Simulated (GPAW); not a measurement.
The system is TiAu.

```
CELL_PARAMETERS angstrom
2.98648 0.00000 0.00000
-1.49324 2.58636 0.00000
0.00000 0.00000 4.55402
ATOMIC_POSITIONS crystal
Au 0.33333 0.66667 0.50000
Ti 0.00000 0.00000 0.00000
```

Measurements of this composition are mostly on another form, of space group No. 51.

```yaml
Program: GPAW 26.7.0
Task: relaxation of cell and atoms
Functional: PBEsol
Dispersion: D3(BJ)+ATM
Potentials_or_basis: PAW data sets generated in the run's folder for this functional
Cutoff: 600 eV
Basis: pw
k_mesh: 9 × 9 × 5
Occupations: fermi-dirac, width 0.05 eV
Spin: no spin polarisation
```

At the start: pressure -10.6 GPa; volume 17.59 Å³/atom.

Question: How do energy, volume and symmetry change on relaxing?

Answer: Over 9 steps the energy falls by 49.9 meV/atom and the volume is 16.10 Å³/atom (-8.4 %); space group P-6m2 (No. 187, to 0.05 Å).

Step by step:
```
step  energy change (eV)  largest force (eV/Å)  pressure (GPa)  volume (Å³)
   1              0.0000                0.0000          -10.61        35.18
   2             -0.0469                0.0000           -7.60        34.31
   3             -0.0844                0.0000            0.98        32.37
   4             -0.0866                0.0000            0.00        32.54
   5             -0.0892                0.0000           -0.73        32.64
   6             -0.0950                0.0000           -1.73        32.69
   7             -0.0988                0.0000           -1.42        32.50
   8             -0.1000                0.0000           -0.42        32.27
   9             -0.0998                0.0000            0.00        32.21
```

Final structure:
```
Au Ti
1.0
     2.84858    0.00000    0.00000
    -1.42429    2.46694    0.00000
     0.00000    0.00000    4.58304
Au Ti
1 1
Direct
  0.33333 0.66667 0.50000
  0.00000 0.00000 0.00000
```

Caveat: with these Cu and Au data sets, volumes or pressures lay over 1.5 % or 2 GPa off other programs in two to four cells of ten; the real-space grid changes only in steps as the cell moves; pairwise dispersion overbinds metals, which lowers pressure and volume.

Time and hardware: the GPAW run behind this (2 atoms in its input) needed 2.5 min on one thread of Arm Neoverse V2. The host was shared, so the time is rough.
